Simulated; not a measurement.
**ScCd: pressure against volume**

How stiff is ScCd, and at what volume does the pressure vanish? The cell is scaled evenly, atoms carried along, and solved with LAPW, PAW and all-electron datasets made for the crystal.

Computed with an electronic-structure code (DFT r²SCAN, scalar-relativistic, unless a step's input says otherwise).

### 1 The starting structure

The structure is cubic, space group Pm-3m (No. 221). The conventional cell has a = 3.526 Å, b = 3.526 Å, c = 3.526 Å, α = 90.00°, β = 90.00°, γ = 90.00°. Sc (site symmetry m-3m) is surrounded by 8 Cd at 3.05 Å. Around Cd (site symmetry m-3m) lie 8 Sc at 3.05 Å.

Structure file:

```xyz
2
Lattice="3.5263 0.0000 0.0000 0.0000 3.5263 0.0000 0.0000 0.0000 3.5263" Properties=species:S:1:pos:R:3 pbc="T T T"
Sc    1.7631    1.7631    1.7631
Cd    0.0000    0.0000    0.0000
```

Structure from a Materials Project entry, not relaxed further.

Atoms are numbered in the order of the input: Sc1, Cd2.

### 2 Volume × 0.95, LAPW

The input, input.yaml:

```yaml
crystal:
  lattice:
    - [3.4664769977, 0.0, 0.0]
    - [0.0, 3.4664769977, 0.0]
    - [0.0, 0.0, 3.4664769977]
  atoms:
    - { symbol: Sc, position: [0.5, 0.5, 0.5] }
    - { symbol: Cd, position: [0.0, 0.0, 0.0] }
kpoints:
  mp_grid: { grid: [9, 9, 9] }
scf:
  occupations: { method: fermi_dirac, width: 0.05 }
hamiltonian:
  xc: r2scan
  pseudopotentials: { kind: all_electron, lapw: { basis_error: 0.0005 } }
output:
  forces: true
  stress: true
  eigenvalues: true
```

What it wrote, cut to the lines that bear on the results:

```text
LAPW: plane waves up to 7.656 Å⁻¹, error target 5.0e-4 eV per atom; small_component_spin mean_spin; Sc in spheres of 1.465 Å, 11 of its electrons in bands, Dirac shells []; Cd in spheres of 1.537 Å, 20 of its electrons in bands, Dirac shells []
[...]
Pseudopotentials: kind: all_electron
Pseudopotential: Sc, LAPW, valence charge 11, Koelling and Harmon's equation, gaussian nucleus
Pseudopotential: Cd, LAPW, valence charge 20, Koelling and Harmon's equation, gaussian nucleus
Functional definition: r2SCAN
[...]
Crystal: 2 atoms, lattice volume = 41.655 Å³
Basis set: ecut = 223.33215681950395 eV, 305 PW (Γ), exchange–correlation at level 3
Bands: 20, of which v1, the nominal top of the filled ones, is band 16 counted from 1 (15 counted from 0)
Symmetry: 48 space group operations
Space group: Pm-3m (ITA 221), of the structure as read, at distance tolerance 3.5e-5 Å
k-points: 35 of 729
[...]
SCF iter   1: F=—  HF=-173058.579641 eV  |F-HF|=—  |Δ(HF+E_count)|=         —  Δρ=1.45e-2  dr2=6.68e-2  dr2_τ=2.76e-1  ethr=2.14e-4  ⟨swp⟩=3.0  Hψ=4828  notcnv=0
[...]
the basis was enlarged: its passes take 1.7 MiB over the memory plan, 1 of 1 planned eigensolver slots
[...]
SCF iter   9: F=-173058.446873 eV  HF=-173058.446873 eV  |F-HF|=2.58e-8  |Δ(HF+E_count)|=   2.70e-7  Δρ=1.02e-5  dr2=4.55e-8  dr2_τ=7.43e-9  ethr=5.27e-9  ⟨swp⟩=3.0  Hψ=2124  notcnv=0
[...]
SCF converged after 9 iterations
Free energy (F): -173058.446873 eV
[...]
E sigma→0 (E₀):  -173058.440329 eV
Entropy (-TS):   -0.013088 eV (-6.544 meV/atom)
Fermi energy:    14.158028 eV
[...]
--- Forces (eV/Å), atoms counted from 1 ---
  atom   1  Sc    -0.00000000     0.00000000    -0.00000000
  atom   2  Cd    -0.00000000     0.00000000     0.00000000
[...]
--- Stress (GPa, compression-positive) ---
        3.908756      -0.000000       0.000000
       -0.000000       3.908756       0.000000
        0.000000       0.000000       3.908756
  P = ⅓ Tr σ = 3.9088 GPa (39.088 kbar)
--- Band table (eV; the first three rows and the last of 35) ---
  k-point 0: bands = ["-91.5331", "-51.6400", "-51.6400", "-51.6400", "-37.9773", "-15.5565", "-15.5565", "-15.5565", "4.7169", "4.7169", "5.2487", "5.2487", "5.2487", "6.1299", "14.3963", "14.3963", "16.9000", "16.9000", "16.9000", "19.5295"]
[...]
```

Run time: 3.9 s. Hardware: 1 thread, shared host.

This run gives: pressure 3.91 GPa; no gap.

### 3 Volume × 0.95, PAW

input.yaml, as its differences from that of step 2:

```diff
@@ -14,3 +14,3 @@
   xc: r2scan
-  pseudopotentials: { kind: all_electron, lapw: { basis_error: 0.0005 } }
+  pseudopotentials: { kind: paw }
 output:
@@ -19 +19,2 @@
   eigenvalues: true
+  efg: { contact_densities: true }
```

What it wrote, cut to the lines that bear on the results:

```text
Cd: output.efg is read without spin–orbit coupling, which moves field gradients at and beside such atoms by some per cent and up to a factor of two; PAW files take it under magnetization.noncollinear and magnetization.spin_orbit
[...]
Pseudopotentials: kind: paw
Pseudopotential: Sc, paw, valence charge 11, recommended cutoff 500 eV (meta_gga)
Pseudopotential: Cd, paw, valence charge 20, recommended cutoff 500 eV (meta_gga)
[... 1 set-up line as earlier in the session ...]
[...]
Crystal: 2 atoms, lattice volume = 41.655 Å³
Basis set: ecut = 500 eV, 1021 PW (Γ), exchange–correlation on 108×108×108 points (64 copies of the dense FFT grid, shifted against one another)
Bands: 20, of which v1, the nominal top of the filled ones, is band 16 counted from 1 (15 counted from 0)
[... 2 set-up lines as earlier in the session ...]
[...]
  atom   2  Cd    -0.00000000     0.00000000    -0.00000000
[...]
--- Stress (GPa, compression-positive) ---
        3.885799      -0.000000       0.000000
        0.000000       3.885799       0.000000
        0.000000       0.000000       3.885799
  P = ⅓ Tr σ = 3.8858 GPa (38.858 kbar)
--- PAW observables at the nuclei: V_zz in 10²¹ V/m², potentials from the cell's mean, atoms counted from 1 ---
  atom   1  Sc V_zz =    -0.000000   η = 0.0000   by run symmetry: forbidden
            electrostatic potential = -2371.513836 V   contact ρ = 48501.355460 e/Å³
  atom   2  Cd V_zz =    +0.000000   η = 0.0000   by run symmetry: forbidden
            electrostatic potential = -7708.978264 V   contact ρ = 1035287.838597 e/Å³
--- Band table (eV; the first three rows and the last of 35) ---
  k-point 0: bands = ["-92.2833", "-52.3930", "-52.3930", "-52.3930", "-38.7384", "-16.3186", "-16.3186", "-16.3186", "3.9522", "3.9522", "4.4847", "4.4847", "4.4847", "5.3608", "13.6274", "13.6274", "16.1292", "16.1292", "16.1292", "18.7587"]
[...]
```

It took 2.6 s on 1 thread, shared host.

Read from it: pressure 3.89 GPa; no gap.

### 4 Volume × 0.95, crystal datasets

input.yaml, as its differences from that of step 3:

```diff
@@ -14,3 +14,3 @@
   xc: r2scan
-  pseudopotentials: { kind: paw }
+  pseudopotentials: { kind: all_electron, datasets: crystal }
 output:
```

What it wrote, cut to the lines that bear on the results:

```text
[...]
band count auto-derived: 21 (N_el = 31.0; filled up to band 16; 20 by the electrons, moments and atoms)
Cd: output.efg is read without spin–orbit coupling, which moves field gradients at and beside such atoms by some per cent and up to a factor of two; PAW files take it under magnetization.noncollinear and magnetization.spin_orbit
[...]
[... 1 set-up line as earlier in the session ...]
Pseudopotential: Sc, paw, valence charge 11, recommended cutoff 260 eV (normal), Koelling and Harmon's equation, gaussian nucleus
Pseudopotential: Cd, paw, valence charge 20, recommended cutoff 260 eV (normal), Koelling and Harmon's equation, gaussian nucleus
[... 1 set-up line as earlier in the session ...]
[...]
Crystal: 2 atoms, lattice volume = 41.655 Å³
Basis set: ecut = 260 eV, 389 PW (Γ), exchange–correlation on 75×75×75 points (27 copies of the dense FFT grid, shifted against one another)
[...]
  atom   1  Sc     0.00000000    -0.00000000     0.00000000
  atom   2  Cd     0.00000000     0.00000000     0.00000000
[...]
--- Stress (GPa, compression-positive) ---
        3.923544      -0.000000       0.000000
        0.000000       3.923544       0.000000
        0.000000       0.000000       3.923544
  P = ⅓ Tr σ = 3.9235 GPa (39.235 kbar)
--- PAW observables at the nuclei: V_zz in 10²¹ V/m², potentials from the cell's mean, atoms counted from 1 ---
  atom   1  Sc V_zz =    +0.000000   η = 0.0000   by run symmetry: forbidden
            electrostatic potential = -2372.241819 V   contact ρ = 48527.069026 e/Å³
  atom   2  Cd V_zz =    +0.000000   η = 0.0000   by run symmetry: forbidden
            electrostatic potential = -7709.498652 V   contact ρ = 1034235.995376 e/Å³
--- Band table (eV; the first three rows and the last of 35) ---
  k-point 0: bands = ["-91.5330", "-51.6399", "-51.6399", "-51.6399", "-37.9767", "-15.5560", "-15.5560", "-15.5560", "4.7170", "4.7170", "5.2489", "5.2489", "5.2489", "6.1305", "14.3971", "14.3971", "16.9005", "16.9005", "16.9005"]
[...]
```

Run time: 4.7 s. Hardware: 1 thread, shared host.

This run gives: pressure 3.92 GPa; no gap.

### 5 Volume × 0.975, LAPW

The input, input.yaml:

```yaml
crystal:
  lattice:
    - [3.496621789, 0.0, 0.0]
    - [0.0, 3.496621789, 0.0]
    - [0.0, 0.0, 3.496621789]
  atoms:
    - { symbol: Sc, position: [0.5, 0.5, 0.5] }
    - { symbol: Cd, position: [0.0, 0.0, 0.0] }
kpoints:
  mp_grid: { grid: [9, 9, 9] }
scf:
  occupations: { method: fermi_dirac, width: 0.05 }
hamiltonian:
  xc: r2scan
  pseudopotentials: { kind: all_electron, lapw: { basis_error: 0.0005 } }
output:
  forces: true
  stress: true
  eigenvalues: true
```

What it wrote, cut to the lines that bear on the results:

```text
LAPW: plane waves up to 7.582 Å⁻¹, error target 5.0e-4 eV per atom; small_component_spin mean_spin; Sc in spheres of 1.478 Å, 11 of its electrons in bands, Dirac shells []; Cd in spheres of 1.550 Å, 20 of its electrons in bands, Dirac shells []
[...]
[... 4 set-up lines as earlier in the session ...]
[...]
Crystal: 2 atoms, lattice volume = 42.751 Å³
Basis set: ecut = 219.00732643662437 eV, 305 PW (Γ), exchange–correlation at level 3
Bands: 20, of which v1, the nominal top of the filled ones, is band 16 counted from 1 (15 counted from 0)
[... 2 set-up lines as earlier in the session ...]
k-points: 35 of 729
[...]
SCF iter   9: F=-173058.465883 eV  HF=-173058.465883 eV  |F-HF|=3.00e-8  |Δ(HF+E_count)|=   2.78e-7  Δρ=1.06e-5  dr2=5.14e-8  dr2_τ=8.21e-9  ethr=5.77e-9  ⟨swp⟩=3.0  Hψ=2127  notcnv=0
[...]
SCF converged after 9 iterations
Free energy (F): -173058.465883 eV
[...]
E sigma→0 (E₀):  -173058.459209 eV
Entropy (-TS):   -0.013346 eV (-6.673 meV/atom)
Fermi energy:    13.725233 eV
[...]
--- Forces (eV/Å), atoms counted from 1 ---
  atom   1  Sc    -0.00000000    -0.00000000    -0.00000000
  atom   2  Cd    -0.00000000    -0.00000000    -0.00000000
[...]
--- Stress (GPa, compression-positive) ---
        1.698984       0.000000       0.000000
        0.000000       1.698984       0.000000
        0.000000       0.000000       1.698984
  P = ⅓ Tr σ = 1.6990 GPa (16.990 kbar)
--- Band table (eV; the first three rows and the last of 35) ---
  k-point 0: bands = ["-91.9245", "-52.0322", "-52.0322", "-52.0322", "-38.4831", "-16.0607", "-16.0607", "-16.0607", "4.3601", "4.3601", "4.8568", "4.8568", "4.8568", "5.8169", "13.9583", "13.9583", "16.3826", "16.3826", "16.3826", "18.9828"]
[...]
```

Wall time 4 s (1 thread, shared host).

Result: pressure 1.70 GPa; no gap.

### 6 Volume × 0.975, PAW

input.yaml, as its differences from that of step 5:

```diff
@@ -14,3 +14,3 @@
   xc: r2scan
-  pseudopotentials: { kind: all_electron, lapw: { basis_error: 0.0005 } }
+  pseudopotentials: { kind: paw }
 output:
@@ -19 +19,2 @@
   eigenvalues: true
+  efg: { contact_densities: true }
```

What it wrote, cut to the lines that bear on the results:

```text
Cd: output.efg is read without spin–orbit coupling, which moves field gradients at and beside such atoms by some per cent and up to a factor of two; PAW files take it under magnetization.noncollinear and magnetization.spin_orbit
[...]
[... 4 set-up lines as earlier in the session ...]
[...]
Crystal: 2 atoms, lattice volume = 42.751 Å³
Basis set: ecut = 500 eV, 1045 PW (Γ), exchange–correlation on 108×108×108 points (64 copies of the dense FFT grid, shifted against one another)
Bands: 20, of which v1, the nominal top of the filled ones, is band 16 counted from 1 (15 counted from 0)
[... 2 set-up lines as earlier in the session ...]
[...]
  atom   2  Cd    -0.00000000     0.00000000     0.00000000
[...]
--- Stress (GPa, compression-positive) ---
        1.679843       0.000000      -0.000000
        0.000000       1.679843       0.000000
       -0.000000       0.000000       1.679843
  P = ⅓ Tr σ = 1.6798 GPa (16.798 kbar)
--- PAW observables at the nuclei: V_zz in 10²¹ V/m², potentials from the cell's mean, atoms counted from 1 ---
  atom   1  Sc V_zz =    -0.000000   η = 0.0000   by run symmetry: forbidden
            electrostatic potential = -2370.975997 V   contact ρ = 48501.228677 e/Å³
  atom   2  Cd V_zz =    +0.000000   η = 0.0000   by run symmetry: forbidden
            electrostatic potential = -7708.572236 V   contact ρ = 1035285.642301 e/Å³
--- Band table (eV; the first three rows and the last of 35) ---
  k-point 0: bands = ["-92.6553", "-52.7658", "-52.7658", "-52.7658", "-39.2246", "-16.8030", "-16.8030", "-16.8030", "3.6147", "3.6147", "4.1122", "4.1122", "4.1122", "5.0674", "13.2091", "13.2091", "15.6315", "15.6315", "15.6315", "18.2320"]
[...]
```

Run time: 2.5 s. Hardware: 1 thread, shared host.

Result: pressure 1.68 GPa; no gap.

(Part 1 of 2 ends here.)
